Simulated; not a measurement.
**BaCoS₂, several self-consistent solutions**

```yaml
crystal:
  lattice:
    - [4.56800, 0.00000, 0.00000]
    - [0.00000, 4.56800, 0.00000]
    - [0.00000, 0.00000, 8.94200]
  atoms:
    - { symbol: Ba, position: [0.50000, 0.00000, 0.69750] }
    - { symbol: Ba, position: [0.00000, 0.50000, 0.30250] }
    - { symbol: Co, position: [0.50000, 0.00000, 0.09330] }
    - { symbol: Co, position: [0.00000, 0.50000, 0.90670] }
    - { symbol: S, position: [0.50000, 0.00000, 0.34880] }
    - { symbol: S, position: [0.00000, 0.50000, 0.65120] }
    - { symbol: S, position: [0.00000, 0.00000, 0.00000] }
    - { symbol: S, position: [0.50000, 0.50000, 0.00000] }
```

All energies were calculated with an electronic-structure code (PBE; 420 eV; 6×6×3 Γ-centred mesh; fermi-dirac occupations of width 0.050 eV). The atoms are fixed and numbered as listed; spin is collinear, without spin-orbit coupling.

The cycle has several fixed points for this cell. Moments (μB):

```
state   Co3    Co4  other atoms together  size of the net moment a cell
    A  1.50  -1.50                  0.00                           0.00
    B  0.00   0.00                  0.00                           0.00
    C  1.72   1.72                  0.37                           4.28
```

Site moments are taken in small spheres that don't touch (radius about 0.4 of the atom's shortest bond), so those of the magnetic atoms read low, and they needn't add up to the net moment. State B was run without spin polarisation.

Problem. Which state has the lowest energy at zero smearing, and how far up are the others?

Solution. State A (antiparallel, compensated) is lowest; C (parallel moments) lies 4.9 meV above it, B (without moments) lies 29 meV above it, all counted an atom of the cell.

Problem. What does magnetism gain here?

Solution. 29 meV an atom of the cell, or 117 meV for each Co atom, against state B, which has none. In a metal like this the level decides whether moments form at all, so this is no ordering energy.

The cell is that of a Crystallography Open Database entry, unchanged.

Caveats: only orders that fit this cell and collinear spins were tried, so the true order may need a larger cell or canted moments; atoms and cell are not relaxed, and each state would relax in its own way; semilocal functionals without U often misplace the states of 3d oxides, halides and chalcogenides; a gapless lowest state in a 3d oxide, halide or chalcogenide is often a failure of the level, in order as well as gap; the k mesh is coarse, so differences of a few meV are uncertain where a state is a metal; one start a pattern, so a lower state of the same pattern may exist.
